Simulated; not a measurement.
Runs of the program on Mo2C. Symmetry: P-3m1, No. 164, trigonal system. The conventional cell has a = 3.056 Å, b = 3.056 Å, c = 4.639 Å, α = 90.00°, β = 90.00°, γ = 120.00°. Around Mo (site symmetry 3m) lie 3 C at 2.11 Å. C (site symmetry -3m) is surrounded by 6 Mo at 2.11 Å. The cell comes from a database or a generator and needn't be the stable form of this composition.

```tsv
level	cutoff (eV)	gap on the mesh (eV)	pressure (GPa)	relaxed volume (Å³/atom)
PBEsol	420	none	0.0	12.26
r2SCAN	500	none	0.0	12.48
RPBE	420	none	0.0	(a)
BLYP	420	none	0.0	(b)
LDA	420	none	0.0	12.06
revPBE	420	none	0.0	12.70
```

Alike in all rows: task relaxation of cell and atoms; potentials or basis built-in PAW; no spin polarisation; cell relaxed; k mesh 10 × 10 × 6; smearing fermi-dirac 0.05 eV.

Problem. Estimate the missing entries.

Solution. (a) 12.75; (b) 13.09.

Caveats: the plane-wave basis is chosen anew once the cell has moved, so the energies of steps on either side of that aren't comparable; the PAW data sets come from PBE, with cores solved anew for the run's functional, which leaves a small shift of forces and pressure.

A k mesh can miss the band edges, and the runs leave out spin-orbit coupling on Mo.

A gap of «none» marks a metal or a gap under the smearing width.

Runs at the PBE level aren't shown here.

Wall times with 3 atoms in the input: revPBE cell relaxation, 4.8 s; PBEsol cell relaxation, 4.9 s; RPBE cell relaxation, 5.2 s; BLYP cell relaxation, 6.9 s; LDA cell relaxation, 7.9 s; r2SCAN cell relaxation, 9.2 s. They ran on 2 threads of Intel Xeon 6975P-C (Granite Rapids). Each time covers all that its run computed. The hosts were shared, and the program was a development build.
